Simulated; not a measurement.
Relaxing BaSrO2

Computed with DFT PBE, scalar-relativistic, plane waves, PAW. Run with 420 eV cutoff, 8×8×6 k-mesh, Gaussian smearing of 0.02 eV, no spin polarisation.

What was changed: uniaxial strain along a, with b, c and atoms relaxed: -1.5 %.

Command:

```bash
dft run input.yaml --threads 1 --pin off --max-ram 2560MiB --backend cpu --events-out ev --progress --plain --runs-dir out
```

Input:

```yaml
crystal:
  lattice:
    - [3.765147009, 0.0, 0.0]
    - [0.0, 3.8368185892, 0.0]
    - [0.0, 0.0, 5.4189296117]
  atoms:
    - { symbol: Ba, position: [0.5, 0.5, 0.5] }
    - { symbol: Sr, position: [0.0, 0.0, 0.0] }
    - { symbol: O, position: [0.5, 0.5, 0.0] }
    - { symbol: O, position: [0.0, 0.0, 0.5] }
basis:
  ecutwfc: 420
kpoints:
  mp_grid: { grid: [8, 8, 6] }
hamiltonian:
  xc: pbe
scf:
  occupations: { method: gaussian, width: 0.02 }
output:
  forces: true
  stress: true
  eigenvalues: true
relax:
  adjacent_minimum: "off"
  f_tol: 0.008
  max_steps: 40
  cell: { stress_tol: 0.015, fix: [a, angles] }
```

F is the free energy. Steps run on the plane waves of an earlier cell, but the last one, and at times one on the way, on a freshly chosen basis, so a repeated geometry can differ a little in energy. The held parts of the cell keep their stress, so P needn't end at zero.

Steps:

```
step F − F(1) (eV) largest force component (eV/Å) V (Å³/atom) P (GPa)
   1         0.0000                           0.000       19.571     0.58
   2         0.0002                           0.000       19.592     0.49
   3         0.0001                           0.000       19.579     0.55
   4         0.0000                           0.000       19.579     0.55
```

Relaxed structure:

```cif
data_structure
_symmetry_space_group_name_H-M 'P 1'
_symmetry_Int_Tables_number 1
_cell_length_a 3.7651
_cell_length_b 3.8385
_cell_length_c 5.4188
_cell_angle_alpha 90.000
_cell_angle_beta 90.000
_cell_angle_gamma 90.000
_cell_volume 78.31
loop_
_atom_site_label
_atom_site_type_symbol
_atom_site_fract_x
_atom_site_fract_y
_atom_site_fract_z
_atom_site_occupancy
Ba1 Ba 0.50000 0.50000 0.50000 1
Sr1 Sr 0.00000 0.00000 0.00000 1
O1 O 0.50000 0.50000 0.00000 1
O2 O 0.00000 0.00000 0.50000 1
```

It takes space group Pmmm (No. 47, orthorhombic). Conventional cell: a = 3.765 Å, b = 3.838 Å, c = 5.419 Å, α = 90.00°, β = 90.00°, γ = 90.00°. Ba (site symmetry mmm) has 6 O at 2.69 to 2.71 Å as nearest neighbours. Sr (site symmetry mmm) is surrounded by 6 O at 2.69 to 2.71 Å. Around O (site symmetry mmm) lie 4 Sr at 2.69 Å and 2 Ba at 2.71 Å. O (site symmetry mmm) is surrounded by 4 Ba at 2.69 Å and 2 Sr at 2.71 Å.

The run converged. Time: 44 s on 1 thread of Arm Neoverse V1 (shared host), peak memory 0.44 GiB.